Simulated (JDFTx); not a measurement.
# MoP (P-6m2) in JDFTx: a series of runs

One crystal, MoP, is run at these levels: LDA, PBEsol, RPBE, revPBE; tasks: single point.

Program: JDFTx 1.7.0 (patched build). These are calculated values, not measurements. Logs are shortened: lines on timing, memory, paths and dates and some standing lists are left out, and cuts for length are marked. The log counts tension as positive stress, the text compression.

## (1) Starting point

Symmetry: P-6m2, No. 187, hexagonal system. Conventional cell: a = 3.223 Å, b = 3.223 Å, c = 3.191 Å, α = 90.00°, β = 90.00°, γ = 120.00°. Mo (site symmetry -6m2) is surrounded by 6 P at 2.45 Å. P (site symmetry -6m2) has 6 Mo at 2.45 Å as nearest neighbours.

## (2) Single point, LDA

Contents of MoP.in:

```
include MoP.lattice
coords-type Lattice
include MoP.ionpos

ion-species pseudo/Mo.upf
ion-species pseudo/P.upf
elec-cutoff 40 320
elec-ex-corr lda-PW
kpoint-folding 10 10 8
elec-smearing Fermi 0.0018374661
elec-n-bands 15
electronic-SCF nIterations 100 energyDiffThreshold 1e-09
electronic-minimize nIterations 30 energyDiffThreshold 1e-7
converge-empty-states yes
forces-output-coords Cartesian

dump-name run.$VAR
dump End Ecomponents EigStats BandEigs Kpoints Forces Stress ElecDensity
```

Contents of MoP.lattice:

```
lattice \
    6.0905872997    -3.0452936498     0.0000000000 \
    0.0000000000     5.2746033255     0.0000000000 \
    0.0000000000     0.0000000000     6.0301160637
```

Contents of MoP.ionpos:

```
ion Mo     0.0000000000     0.0000000000     0.0000000000 1
ion P      0.3333333333     0.6666666667     0.5000000000 1
```

Potentials or basis: PseudoDojo-SR-LDA-0.4.1-standard with smoothed tails.

Run with:

```sh
> jdftx -c 1 -i MoP.in -o MoP.out
```

The program printed:

```text
*************** JDFTx 1.7.0 (patched build) ***************

Input parsed successfully to the following command list (including defaults):
[... the input with its defaults ...]

---------- Setting up symmetries ----------

Found 24 point-group symmetries of the bravais lattice
Found 12 space-group symmetries with basis
Applied RMS atom displacement 1.7582e-10 bohrs to make symmetries exact.

---------- Initializing the Grid ----------
R =
[      6.09059     -3.04529            0  ]
[            0       5.2746            0  ]
[            0            0      6.03012  ]
unit cell volume = 193.72
G =
[    1.03162   0.595607         -0  ]
[          0    1.19121          0  ]
[          0         -0    1.04197  ]
Minimum fftbox size, Smin = [  52  52  52  ]
Chosen fftbox size, S = [  54  54  54  ]

---------- Initializing tighter grid for wavefunction operations ----------
R =
[      6.09059     -3.04529            0  ]
[            0       5.2746            0  ]
[            0            0      6.03012  ]
unit cell volume = 193.72
G =
[    1.03162   0.595607         -0  ]
[          0    1.19121          0  ]
[          0         -0    1.04197  ]
Minimum fftbox size, Smin = [  36  36  36  ]
Chosen fftbox size, S = [  36  36  36  ]

---------- Exchange Correlation functional ----------
Initalized Slater LDA exchange.
Initalized Perdew-Wang LDA correlation.

---------- Setting up pseudopotentials ----------
Width of ionic core gaussian charges (only for fluid interactions / plotting) set to 0

Reading pseudopotential file 'pseudo/Mo.upf':
  'Mo' pseudopotential, 'SLA  PW   NOGX NOGC' functional
  Generated using ONCVPSP code by D. R. Hamann
  14 valence electrons, 4 orbitals, 6 projectors, 1001 radial grid points, with lMax = 2
    4S    l: 0   occupation:  2.0   eigenvalue: -2.367563
    4P    l: 1   occupation:  6.0   eigenvalue: -1.418151
    4D    l: 2   occupation:  5.0   eigenvalue: -0.144524
    5S    l: 0   occupation:  1.0   eigenvalue: -0.158831
  Core radius for overlap checks: 1.35 bohrs.

Reading pseudopotential file 'pseudo/P.upf':
  'P' pseudopotential, 'SLA  PW   NOGX NOGC' functional
  Generated using ONCVPSP code by D. R. Hamann
  5 valence electrons, 2 orbitals, 6 projectors, 1001 radial grid points, with lMax = 2
    3S    l: 0   occupation:  2.0   eigenvalue: -0.515099
    3P    l: 1   occupation:  3.0   eigenvalue: -0.205677
  Core radius for overlap checks: 1.66 bohrs.

Initialized 2 species with 2 total atoms.

Folded 1 k-points by 10x10x8 to 800 k-points.

---------- Setting up k-points, bands, fillings ----------
Adding inversion symmetry to k-mesh for non-inversion-symmetric unit cell.
Reduced to 70 k-points under symmetry.
Computing the number of bands and number of electrons
Calculating initial fillings.
nElectrons:  19.000000   nBands: 15   nStates: 70

----- Setting up reduced wavefunction bases (one per k-point) -----
average nbasis = 2341.041 , ideal nbasis = 2340.769

---------- Setting up ewald sum ----------
Optimum gaussian width for ewald sums = 2.056506 bohr.
Real space sum over 1331 unit cells with max indices [  5  5  5  ]
Reciprocal space sum over 2197 terms with max indices [  6  6  6  ]

---------- Allocating electronic variables ----------
Initializing wave functions:  linear combination of atomic orbitals
Note: number of bands (15) exceeds available atomic orbitals (14)
Mo pseudo-atom occupations:   s ( 2 2 )  p ( 6 )  d ( 4 )
P pseudo-atom occupations:   s ( 2 )  p ( 3 )
	FillingsUpdate:  mu: +0.757426966  nElectrons: 19.000000
LCAOMinimize: Iter:   0  F: -75.1656327926810519  |grad|_K:  6.148e-03  alpha:  1.000e+00
	FillingsUpdate:  mu: +0.640528179  nElectrons: 19.000000
LCAOMinimize: Iter:   1  F: -75.2422368135292317  |grad|_K:  1.626e-03  alpha:  3.972e-01  linmin:  4.005e-01  cgtest: -1.094e+00
LCAOMinimize: 	Bad step direction: g.d > 0.
[... 12 lines of inner loops ...]
LCAOMinimize: Iter:   6  F: -75.2493692458568120  |grad|_K:  3.069e-07  alpha:  6.704e-01  linmin: -1.167e-03  cgtest:  1.163e-02
	FillingsUpdate:  mu: +0.664135515  nElectrons: 19.000000
LCAOMinimize: Iter:   7  F: -75.2493692465398709  |grad|_K:  3.122e-08  alpha:  9.192e-01  linmin: -2.346e-03  cgtest:  5.062e-03
LCAOMinimize: Converged (|Delta F|<1.000000e-06 for 2 iters).

-------- Electronic minimization -----------
Will mix electronic density at each iteration.
	FillingsUpdate:  mu: +0.664135515  nElectrons: 19.000000
	FillingsUpdate:  mu: +0.645940867  nElectrons: 19.000000
SCF: Cycle:  0   F: -75.338722579458690   dF: -8.935e-02   |Residual|: 8.539e-02   |deigs|: 1.289e-01
	FillingsUpdate:  mu: +0.630109100  nElectrons: 19.000000
SCF: Cycle:  1   F: -75.347347709883337   dF: -8.625e-03   |Residual|: 3.425e-02   |deigs|: 1.804e-02
	FillingsUpdate:  mu: +0.630135444  nElectrons: 19.000000
SCF: Cycle:  2   F: -75.347793395665747   dF: -4.457e-04   |Residual|: 1.495e-02   |deigs|: 1.386e-03
	FillingsUpdate:  mu: +0.628863589  nElectrons: 19.000000
SCF: Cycle:  3   F: -75.347839907057917   dF: -4.651e-05   |Residual|: 2.643e-03   |deigs|: 1.580e-03
	FillingsUpdate:  mu: +0.629179408  nElectrons: 19.000000
SCF: Cycle:  4   F: -75.347842122187231   dF: -2.215e-06   |Residual|: 5.014e-04   |deigs|: 3.878e-04
	FillingsUpdate:  mu: +0.629113698  nElectrons: 19.000000
SCF: Cycle:  5   F: -75.347842738507723   dF: -6.163e-07   |Residual|: 1.596e-04   |deigs|: 8.306e-05
	FillingsUpdate:  mu: +0.629102671  nElectrons: 19.000000
SCF: Cycle:  6   F: -75.347842811171873   dF: -7.266e-08   |Residual|: 4.262e-05   |deigs|: 3.921e-05
	FillingsUpdate:  mu: +0.629109276  nElectrons: 19.000000
SCF: Cycle:  7   F: -75.347842847900992   dF: -3.673e-08   |Residual|: 1.770e-05   |deigs|: 3.109e-05
	FillingsUpdate:  mu: +0.629109617  nElectrons: 19.000000
SCF: Cycle:  8   F: -75.347842855385750   dF: -7.485e-09   |Residual|: 1.045e-05   |deigs|: 1.387e-05
	FillingsUpdate:  mu: +0.629108723  nElectrons: 19.000000
SCF: Cycle:  9   F: -75.347842858470869   dF: -3.085e-09   |Residual|: 3.673e-06   |deigs|: 1.425e-05
	FillingsUpdate:  mu: +0.629109256  nElectrons: 19.000000
SCF: Cycle: 10   F: -75.347842859266919   dF: -7.960e-10   |Residual|: 2.907e-06   |deigs|: 7.346e-06
	FillingsUpdate:  mu: +0.629109061  nElectrons: 19.000000
SCF: Cycle: 11   F: -75.347842859630816   dF: -3.639e-10   |Residual|: 1.163e-06   |deigs|: 9.794e-06
SCF: Converged (|Delta E|<1.000000e-09 for 2 iters).

Setting wave functions to eigenvectors of Hamiltonian
Converging empty states (this may take a while):
EmptyStates: None of the convergence criteria satisfied.
|deigs|: 3.891e-05

# Stress tensor in Cartesian coordinates [Eh/a0^3]:
[  0.000224125            0            0  ]
[            0  0.000224125            0  ]
[            0            0  0.000302198  ]

# Ionic positions in lattice coordinates:
ion Mo  -0.000000000016667   0.000000000016667   0.000000000000000 1
ion P   0.333333333316667   0.666666666683333   0.500000000000000 1

# Forces in Cartesian coordinates:
force Mo  -0.000000000000000  -0.000000000000000   0.000000000000000 1
force P   0.000000000000000   0.000000000000000   0.000000000000000 1

# Energy components:
   Eewald =      -63.2088257882661111
       EH =       12.4476470792438754
     Eloc =      -48.8266031978234238
      Enl =        9.6057199950132865
      Exc =      -12.4207149006475941
 Exc_core =        2.0341933897895292
       KE =       25.0208938053591936
-------------------------------------
     Etot =      -75.3476896173312412
       TS =        0.0001532422995764
-------------------------------------
        F =      -75.3478428596308163

IonicMinimize: Iter:   0  F: -75.347842859630816  |grad|_K:        nan
IonicMinimize: None of the convergence criteria satisfied after 0 iterations.

#--- Lowdin population analysis ---
# oxidation-state Mo -0.030
# oxidation-state P +0.174

Dumping 'run.eigStats' ...
	eMin: -1.614395 at state 0 ( [ +0.000000 +0.000000 +0.000000 ] spin 0 )
	HOMO: +0.626922 at state 18 ( [ +0.000000 +0.300000 +0.375000 ] spin 0 )
	mu  : +0.629109
	LUMO: +0.630314 at state 10 ( [ +0.000000 +0.200000 +0.000000 ] spin 0 )
	eMax: +1.028896 at state 65 ( [ +0.300000 +0.300000 +0.000000 ] spin 0 )
	HOMO-LUMO gap: +0.003391
	Optical gap  : +0.031109 at state 65 ( [ +0.300000 +0.300000 +0.000000 ] spin 0 )
WARNING: the last solve of the electrons (or of bands or displaced states from it) ended unconverged.
Done!
```

Wall time 88 s (1 thread of Arm Neoverse V2, shared host); peak memory 0.17 GiB.

What came out:

- Free energy: -2050.3193 eV
- Pressure: -7.4 GPa
- Band gap on the k mesh: none (metal or under the smearing width)

Caveat: the empty levels aren't tightly converged.

## (3) Single point, PBEsol

Edit MoP.in of step 2 so:

```diff
@@ -1,4 +1,8 @@
-include MoP.lattice
+lattice \
+    6.0905872997    -3.0452936498     0.0000000000 \
+    0.0000000000     5.2746033255     0.0000000000 \
+    0.0000000000     0.0000000000     6.0301160637
 coords-type Lattice
-include MoP.ionpos
+ion Mo     0.0000000000     0.0000000000     0.0000000000 1
+ion P      0.3333333333     0.6666666667     0.5000000000 1
 
@@ -7,3 +11,3 @@
 elec-cutoff 40 320
-elec-ex-corr lda-PW
+elec-ex-corr gga-PBEsol
 kpoint-folding 10 10 8
```

Potentials or basis: PseudoDojo-SR-PBEsol-0.4.1-standard with smoothed tails.

Run with:

```sh
> jdftx -c 1 -i MoP.in -o MoP.out
```

Wall time 89 s (1 thread of Arm Neoverse V2, shared host); peak memory 0.17 GiB.

Results (log left out):

- Free energy: -2045.5577 eV
- Pressure: -3.7 GPa
- Band gap on the k mesh: none (metal or under the smearing width)

Stress tensor (GPa, compression positive):
```
-3.30  0.00  0.00
 0.00 -3.30  0.00
 0.00  0.00 -4.52
```

Levels at points of the mesh, in eV from the Fermi level:
```tsv
k point	band 8	band 9	band 10	band 11	band 12	band 13
(0.00, 0.00, 0.00)	-3.29	-0.68	0.29	0.29	4.16	4.16
(0.00, 0.00, 0.50)	-2.70	-1.67	-1.67	1.33	2.96	2.96
(0.00, 0.50, 0.00)	-3.76	-1.24	-0.41	1.73	2.37	4.67
(0.00, 0.50, 0.50)	-4.42	-1.05	1.45	1.84	3.56	5.04
```

Caveat: the empty levels aren't tightly converged.

## (4) Single point, RPBE

Edit MoP.in of step 3 so:

```diff
@@ -11,3 +11,3 @@
 elec-cutoff 40 320
-elec-ex-corr gga-PBEsol
+elec-ex-corr gga-x-rpbe gga-c-pbe
 kpoint-folding 10 10 8
```

Potentials or basis: PseudoDojo-SR-PBE-0.5-standard with smoothed tails.

Run with:

```sh
> jdftx -c 1 -i MoP.in -o MoP.out
```

The program printed:

```text
*************** JDFTx 1.7.0 (patched build) ***************

Input parsed successfully to the following command list (including defaults):
[... the input with its defaults ...]

---------- Setting up symmetries ----------

Found 24 point-group symmetries of the bravais lattice
Found 12 space-group symmetries with basis
Applied RMS atom displacement 1.7582e-10 bohrs to make symmetries exact.

---------- Initializing the Grid ----------
R =
[      6.09059     -3.04529            0  ]
[            0       5.2746            0  ]
[            0            0      6.03012  ]
unit cell volume = 193.72
G =
[    1.03162   0.595607         -0  ]
[          0    1.19121          0  ]
[          0         -0    1.04197  ]
Minimum fftbox size, Smin = [  52  52  52  ]
Chosen fftbox size, S = [  54  54  54  ]

---------- Initializing tighter grid for wavefunction operations ----------
R =
[      6.09059     -3.04529            0  ]
[            0       5.2746            0  ]
[            0            0      6.03012  ]
unit cell volume = 193.72
G =
[    1.03162   0.595607         -0  ]
[          0    1.19121          0  ]
[          0         -0    1.04197  ]
Minimum fftbox size, Smin = [  36  36  36  ]
Chosen fftbox size, S = [  36  36  36  ]

---------- Exchange Correlation functional ----------
Initialized LibXC exchange functional 'Hammer, Hansen, and Norskov'
Initialized LibXC correlation functional 'Perdew, Burke & Ernzerhof'

---------- Setting up pseudopotentials ----------
[... 69 lines left out ...]
SCF: Cycle:  5   F: -75.109520302176705   dF: -6.908e-07   |Residual|: 1.899e-04   |deigs|: 1.215e-04
	FillingsUpdate:  mu: +0.640371812  nElectrons: 19.000000
SCF: Cycle:  6   F: -75.109520380192976   dF: -7.802e-08   |Residual|: 3.771e-05   |deigs|: 4.480e-05
	FillingsUpdate:  mu: +0.640376308  nElectrons: 19.000000
SCF: Cycle:  7   F: -75.109520413006436   dF: -3.281e-08   |Residual|: 1.550e-05   |deigs|: 5.427e-05
	FillingsUpdate:  mu: +0.640377006  nElectrons: 19.000000
SCF: Cycle:  8   F: -75.109520420335272   dF: -7.329e-09   |Residual|: 7.732e-06   |deigs|: 2.954e-05
	FillingsUpdate:  mu: +0.640376496  nElectrons: 19.000000
SCF: Cycle:  9   F: -75.109520423437317   dF: -3.102e-09   |Residual|: 3.385e-06   |deigs|: 5.073e-05
	FillingsUpdate:  mu: +0.640376569  nElectrons: 19.000000
SCF: Cycle: 10   F: -75.109520424219184   dF: -7.819e-10   |Residual|: 2.639e-06   |deigs|: 3.729e-05
	FillingsUpdate:  mu: +0.640376477  nElectrons: 19.000000
SCF: Cycle: 11   F: -75.109520424558269   dF: -3.391e-10   |Residual|: 2.207e-06   |deigs|: 1.599e-05
SCF: Converged (|Delta E|<1.000000e-09 for 2 iters).

Setting wave functions to eigenvectors of Hamiltonian
Converging empty states (this may take a while): |deigs|: 1.323e-04

# Stress tensor in Cartesian coordinates [Eh/a0^3]:
[ -0.000171883            0            0  ]
[            0 -0.000171883            0  ]
[            0            0  -0.00015682  ]

# Ionic positions in lattice coordinates:
ion Mo  -0.000000000016667   0.000000000016667   0.000000000000000 1
ion P   0.333333333316667   0.666666666683333   0.500000000000000 1

# Forces in Cartesian coordinates:
force Mo   0.000000000000000  -0.000000000000000   0.000000000000000 1
force P  -0.000000000000000  -0.000000000000000   0.000000000000000 1

# Energy components:
   Eewald =      -63.2088257882661111
       EH =       12.4505345939765881
     Eloc =      -48.6513788157515421
      Enl =        9.5631015388372784
      Exc =      -12.4948862610172515
 Exc_core =        2.1600420609824638
       KE =       25.0720487585847032
-------------------------------------
     Etot =      -75.1093639126538903
       TS =        0.0001565119043763
-------------------------------------
        F =      -75.1095204245582693

IonicMinimize: Iter:   0  F: -75.109520424558269  |grad|_K:        nan
IonicMinimize: None of the convergence criteria satisfied after 0 iterations.

#--- Lowdin population analysis ---
# oxidation-state Mo -0.003
# oxidation-state P +0.151

Dumping 'run.eigStats' ...
	eMin: -1.610848 at state 0 ( [ +0.000000 +0.000000 +0.000000 ] spin 0 )
	HOMO: +0.638466 at state 18 ( [ +0.000000 +0.300000 +0.375000 ] spin 0 )
	mu  : +0.640376
	LUMO: +0.641263 at state 10 ( [ +0.000000 +0.200000 +0.000000 ] spin 0 )
	eMax: +1.040554 at state 65 ( [ +0.300000 +0.300000 +0.000000 ] spin 0 )
	HOMO-LUMO gap: +0.002797
	Optical gap  : +0.031362 at state 65 ( [ +0.300000 +0.300000 +0.000000 ] spin 0 )
Done!
```

Run time: 90 s. Hardware: 1 thread of Arm Neoverse V2, shared host; peak memory 0.17 GiB.

What came out:

```yaml
Free_energy: -2043.8342 eV
Pressure: 4.9 GPa
Band_gap_on_the_k_mesh: none (metal or under the smearing width)
```

Caveat: the potentials were made for another functional, which shifts forces and pressure.

[end of part 1 of 2]
